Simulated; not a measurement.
Debugging a convergence test of the plane-wave cutoff of MgRh, space group Pm-3m (unnamed code's Python interface).

Contents of `POSCAR`:
```text
MgRh
1.0
   3.09920000    0.00000000    0.00000000
   0.00000000    3.09920000    0.00000000
   0.00000000    0.00000000    3.09920000
Mg Rh
1 1
Direct
   0.00000000    0.00000000    0.00000000
   0.50000000    0.50000000    0.50000000
```

The script, `ecut_mgrh.py`:
```python
# -*- coding: utf-8 -*-
"""Cutoff test for MgRh."""

import warnings

import dft as az
from ase.io import read
import matplotlib.pyplot as plt

warnings.simplefilter("ignore", az.DeckWarning)

atoms = read("POSCAR", format="vasp")
xtal = az.Crystal.from_ase(atoms)

setup = (
    xtal.calculation()
    .functional("pbe")
    .kpoints(7, 7, 7)
    .occupations("fixed")
    .scf(tolerance=1e-08, max_iterations=90)
    .forces()
    .stress()
)

rows = []
for value in [250, 300, 350, 400, 450]:
    report = setup.basis(value).run().report
    rows.append((value, report["free_energy_ev"] / len(report["lattice"]["sites"]), report["n_iterations"], sum(report["stress_gpa"][i][i] for i in range(3)) / 3, max(abs(f) for row in report["forces_ev_ang"] for f in row), report["n_pw"]))

print(" cutoff (eV)   F/atom (eV)    iterations       P (GPa)  max force (eV/A)   plane waves")
for row in rows:
    print(f"{str(row[0]):>12s}  {row[1]:12.5f}  {row[2]:12d}  {row[3]:12.3f}  {row[4]:16.4f}  {row[5]:12d}")

# differences from the last row
for row in rows[:-1]:
    shift = 1000 * (row[1] - rows[-1][1])
    print(f"{row[0]}: {shift:+.2f} meV/atom" + ("  (within 1 meV)" if abs(shift) < 1 else ""))
plt.figure(figsize=(4.5, 3))
plt.plot([str(row[0]) for row in rows], [1000 * (row[1] - rows[-1][1]) for row in rows], "o-")
plt.xlabel("cutoff (eV)")
plt.ylabel("F - F(last) (meV/atom)")
plt.tight_layout()
plt.savefig("ecut.png", dpi=100)
```

`python ecut_mgrh.py` gives:
```text
Traceback (most recent call last):
  File "ecut_mgrh.py", line 27, in <module>
    report = setup.basis(value).run().report
             ~~~~~~~~~~~~~~~~~~~~~~^^
  ...
dft.RefusalError: inconsistent input (scf.occupations.method, magnetization): a σ = 0 step fill (method: fixed, or a smearing width below the step floor) cannot realise an odd electron count (27) without a locked total moment — the per-k integer fill puts the same N_el/2 bands in each spin channel; set magnetization.spin_polarized: true with magnetization.spin_locking.lock_magnetization: hard and an odd magnetization.initial_magnetization (the unpaired electron then fills one channel), or use a smearing method with a finite width, such as fermi_dirac
```
(Library frames cut from the traceback.)

What is wrong, and how is it mended?

The fault: fixed occupations with an odd electron count and no spin, which leaves one band half filled. The cap on steps that the faulty run carried goes too. The correction:

```diff
--- before
+++ after
@@ -18,4 +18,4 @@
     .kpoints(7, 7, 7)
-    .occupations("fixed")
-    .scf(tolerance=1e-08, max_iterations=90)
+    .occupations("Methfessel-Paxton", width=50 * az.meV)
+    .scf(tolerance=1e-08)
     .forces()
```

With that change:

```console
$ python ecut_mgrh.py
 cutoff (eV)   F/atom (eV)    iterations       P (GPa)  max force (eV/A)   plane waves
         250   -4162.93001             6         2.327            0.0000           251
         300   -4163.67795             6         2.722            0.0000           365
         350   -4163.76645             5         2.764            0.0000           461
         400   -4163.77203             6         2.719            0.0000           515
         450   -4163.77287             6         2.703            0.0000           619
250: +842.87 meV/atom
300: +94.93 meV/atom
350: +6.43 meV/atom
400: +0.84 meV/atom  (within 1 meV)
```

For a metal this k-point mesh is coarse: on a finer one energies can move by several to tens of meV an atom and pressures by half a GPa or more, differences at one mesh by less. The program warned that this SCF threshold is loose for forces or stresses. Forces vanish by symmetry here and test nothing. Pressure is positive in compression. The structure is a deposited one; some such entries were measured under pressure or heat, so a shift against it needn't be the functional's error alone. Shifts are counted from the last row, which is itself no proven limit. The script silences the warnings on its input, which a real study should read. Cost: of the order of 3 core-seconds.

(A comment or docstring line of the script was reworded after the run, the code is as it ran; lines on the test bed's own set-up are left out of the output.)
